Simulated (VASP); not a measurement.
Runs of VASP 6.6.1 on LaBi. It takes space group Fm-3m (No. 225, cubic). The conventional cell has a = 6.554 Å, b = 6.554 Å, c = 6.554 Å, α = 90.00°, β = 90.00°, γ = 90.00°. La (site symmetry m-3m) has 6 Bi at 3.28 Å as nearest neighbours. Around Bi (site symmetry m-3m) lie 6 La at 3.28 Å. 

```tsv
task	level	potentials or basis	spin	cell	cutoff (eV)	k mesh for the DOS	occupations for the DOS	pressure (GPa)
band structure	PBEsol	VASP PAW PBE potentials, release 64 (La, Bi_d)	off	Fm-3m, 35.2 Å³/atom	520	-	-	0.0
relaxation of cell and atoms	PBEsol	VASP PAW PBE potentials, release 64 (La, Bi_d)	off	relaxed	600	-	-	0.0
band structure	r2SCAN	VASP PAW PBE potentials, release 64 (La, Bi_d)	off	Fm-3m, 35.2 Å³/atom	520	-	-	2.6
band structure	LDA	VASP PAW LDA potentials, release 64 (La, Bi_d)	off	Fm-3m, 35.2 Å³/atom	520	-	-	-1.3
band structure	PBEsol	VASP PAW PBE potentials, release 64 (La, Bi_d)	SOC, no magnetisation	Fm-3m, 35.2 Å³/atom	520	-	-	(a)
```

Alike in all rows: k mesh 10 × 10 × 10; smearing methfessel-paxton 0.1 eV.

Task: Fill in the values left out.

Result: (a) -0.3.

Caveats: the PAW data sets were made with another functional, which shifts forces and pressure a little (some runs).

Wall times with 2 atoms in the input: PBEsol cell relaxation, 33 s; LDA band structure, 47 s; PBEsol band structure, 52 s; r2SCAN band structure, 2.8 min; PBEsol band structure with spin-orbit coupling, 7.5 min. They ran on 4 MPI ranks of Intel Xeon 6975P-C (Granite Rapids). This isn't a like-for-like benchmark. The hosts were shared, so the times are rough.
